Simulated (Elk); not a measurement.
# Li2S under changes of volume

One of the cells (15.344 Å³/atom); the others are scaled copies at fixed shape and fractional positions:

```
CELL_PARAMETERS angstrom
0.00000 2.84450 2.84450
2.84450 0.00000 2.84450
2.84450 2.84450 0.00000
ATOMIC_POSITIONS crystal
S 0.00000 0.00000 0.00000
Li 0.75000 0.75000 0.75000
Li 0.25000 0.25000 0.25000
```

- Program: Elk 11.2.3 (patched build)
- Functional: PBEsol
- Potentials or basis: APW+lo converged
- rgkmax: 10
- k mesh: 8 × 8 × 8
- Occupations: fermi-dirac, width 0.05 eV
- Spin: no spin polarisation

| volume (Å³/atom) | energy over the lowest point (meV/atom) | gap on the mesh (eV) |
| --- | --- | --- |
| 14.423 | 3.81 | 3.17 |
| 14.730 | 0.99 | 3.19 |
| 15.037 | 0.00 | 3.20 |
| 15.344 | ? | ? |
| 15.650 | 2.84 | 3.23 |
| 15.957 | 6.37 | 3.24 |
| 16.264 | 11.14 | 3.25 |

Question: What does the run at 15.344 Å³/atom give?

Answer: Energy over the lowest point 0.67 meV/atom; gap on the mesh 3.22 eV.

Worked out: A Birch-Murnaghan fit of order 3 (a polynomial in V^(-2/3)) to the other rows has its minimum at 15.06 Å³/atom with B0 = V·E''(V) = 42 GPa and B' = 3.9. It gives 0.67 meV/atom at 15.344 Å³/atom, against the run's 0.67. A straight line through the other rows of the gap, of slope 0.661 eV per unit of ln V, gives 3.21 eV, against the run's 3.22.

Energies are extrapolated to zero smearing.

A mesh can miss the band edges.

Cost: 7 timed runs behind this (PBEsol equation of state; inputs of 3 atoms) took 35 to 44 s of wall time each (median 38 s), on 4 threads of AMD EPYC 7B13 (Zen 3). Launch command: `OMP_NUM_THREADS=4 elk`. The hosts were shared with other jobs.
